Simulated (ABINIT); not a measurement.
SnS2 (Berndtite-2T):

```
CELL_PARAMETERS angstrom
3.63900 0.00000 0.00000
-1.81950 3.15147 0.00000
0.00000 0.00000 5.86800
ATOMIC_POSITIONS crystal
Sn 0.00000 0.00000 0.00000
S 0.66667 0.33333 0.75000
S 0.33333 0.66667 0.25000
```

Base run:

| Property | Result |
| --- | --- |
| Program | ABINIT 10.8.3 (patched build) |
| Functional | PBE |
| Potentials or basis | PseudoDojo NC SR PBE v0.5 stringent |
| Cutoff | 1225 eV |
| k mesh | 6 × 6 × 4 |
| Occupations | fermi-dirac, width 0.05 eV |
| Spin | no spin polarisation |

Its results: band gap on the k mesh 1.46 eV, indirect (least direct gap 1.95 eV); pressure 4.0 GPa; largest force 0.252 eV/Å.

**Question.** The run is repeated on the same cell with these changes: functional from PBE to PBEsol; potentials or basis from PseudoDojo NC SR PBE v0.5 stringent to PseudoDojo NC SR PBEsol v0.4.1 standard; cutoff from 1225 eV to 980 eV; valence electrons from 34 to 26. What comes out?

**Answer.** Band gap on the k mesh 1.35 eV, indirect (least direct gap 1.85 eV); pressure 1.5 GPa; largest force 0.134 eV/Å.

Caveats: spin-orbit coupling is left out, which moves the levels of the heavy elements; this functional lacks dispersion, which binds the layers, so the pressure and a relaxed spacing across them are unreliable.

A k mesh can miss the band edges.

Wall times with 3 atoms in the input: PBE single point, 33 s on 4 MPI ranks; PBEsol single point, 50 s on one thread. They ran on Arm Neoverse V2. Launch command of the longer: `abinit run.abi > log 2>&1`. Each time covers all that its run computed. The hosts were shared with other jobs, which can slow a run.
